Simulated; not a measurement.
# SbPt

```yaml
crystal:
  lattice:
    - [4.13000, 0.00000, 0.00000]
    - [-2.06500, 3.57668, 0.00000]
    - [0.00000, 0.00000, 5.47200]
  atoms:
    - { symbol: Sb, position: [0.33333, 0.66667, 0.25000] }
    - { symbol: Sb, position: [0.66667, 0.33333, 0.75000] }
    - { symbol: Pt, position: [0.00000, 0.00000, 0.00000] }
    - { symbol: Pt, position: [0.00000, 0.00000, 0.50000] }
```

Atom numbers follow the list: Sb1, Sb2, Pt3, Pt4.

The cell comes from COD entry 1010041, which wasn't checked; take it as a given geometry.

Spin–orbit coupling is left out, though it moves levels of the heavy atoms by tenths of an eV or more.

All numbers are computed: DFT, PBE, all-electron LAPW, scalar-relativistic; DFT, PBE, PAW with the program's default frozen-core files, scalar-relativistic.

For LAPW: a Γ-centred 11×11×8 k mesh, Fermi–Dirac smearing of 0.08 eV, basis error target 0.5 meV/atom, no spin polarisation. PAW takes a cutoff of 420 eV at this cell. The runs share mesh, smearing and spin set-up. Values come from LAPW unless marked.

```json
{
 "Pressure at this cell": "87.3 kbar",
 "Band gap": "none: bands cross the Fermi level, a metal",
 "Stress xx, yy, zz (compression positive)": "8.80, 8.80, 8.58 GPa",
 "Density of states at the Fermi level (0.2 eV bin)": "1.76 states/eV per cell",
 "Löwdin charges (with 0.34 e of the cell spilling out of the atomic basis, so their sizes and signs hang on that basis)": "Sb1 0.00, Pt3 0.17 e",
 "Bader charges (from the PAW run)": "Sb1 +0.72, Pt3 -0.72 e",
 "Volume per atom": "20.21 Å³"
}
```

Run times: of two timed runs behind this (inputs of 4 atoms), the shorter took 42 s of wall time and the longer 2.8 min, on one thread (processor not recorded). Launch command: `dft run input.yaml --threads 1 --pin off --max-ram 3072MiB --backend cpu --events-out ev --progress --plain --runs-dir out`. The program was a development build.
